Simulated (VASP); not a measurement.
Crystal: GaP.

```
CELL_PARAMETERS angstrom
3.84172 0.00000 0.00000
-1.92086 3.32703 0.00000
0.00000 0.00000 6.33293
ATOMIC_POSITIONS crystal
Ga 0.33333 0.66667 0.00005
Ga 0.66667 0.33333 0.50005
P 0.33333 0.66667 0.37395
P 0.66667 0.33333 0.87395
```

Measurements of this composition are mostly on another form, of space group No. 216.

| Quantity | Value |
| --- | --- |
| Program | VASP 6.6.1 |
| Task | relaxation of cell and atoms |
| Functional | vdW-DF |
| Potentials or basis | VASP PAW PBE potentials, release 64 (Ga_d, P) |
| Cutoff | 600 eV |
| k mesh | 8 × 8 × 4 |
| Occupations | fermi-dirac, width 0.05 eV |
| Spin | no spin polarisation |

At the start: pressure 5.6 GPa; volume 20.24 Å³/atom.

Question: How do energy, volume and symmetry change on relaxing?

Answer: Over 3 steps the energy falls by 24.2 meV/atom and the volume is 21.71 Å³/atom (+7.3 %); space group P6_3mc (No. 186, to 0.05 Å).

The path:
| step | energy change (eV) | largest force (eV/Å) | pressure (GPa) | volume (Å³) |
| --- | --- | --- | --- | --- |
| 1 | 0.0000 | 0.0194 | 5.63 | 80.94 |
| 2 | -0.0798 | 0.0212 | -1.90 | 89.56 |
| 3 | -0.0967 | 0.0093 | -0.01 | 86.83 |

Final structure:
```cif
data_structure
_symmetry_space_group_name_H-M 'P 1'
_symmetry_Int_Tables_number 1
_cell_length_a 3.9316
_cell_length_b 3.9316
_cell_length_c 6.4861
_cell_angle_alpha 90.000
_cell_angle_beta 90.000
_cell_angle_gamma 120.000
_cell_volume 86.83
loop_
_atom_site_label
_atom_site_type_symbol
_atom_site_fract_x
_atom_site_fract_y
_atom_site_fract_z
_atom_site_occupancy
Ga1 Ga 0.33333 0.66667 0.00016 1
Ga2 Ga 0.66667 0.33333 0.50016 1
P1 P 0.33333 0.66667 0.37384 1
P2 P 0.66667 0.33333 0.87384 1
```

Caveat: the PAW data sets were made with another functional, which shifts forces and pressure a little.

The vdW-DF cell relaxation behind this (4 atoms in its input) took 3.4 min of wall time on one MPI rank of AMD EPYC 9R45 (Zen 5). The command was `mpirun -np 1 vasp_std > vasp.out`. The host was shared with other jobs, which can slow a run.
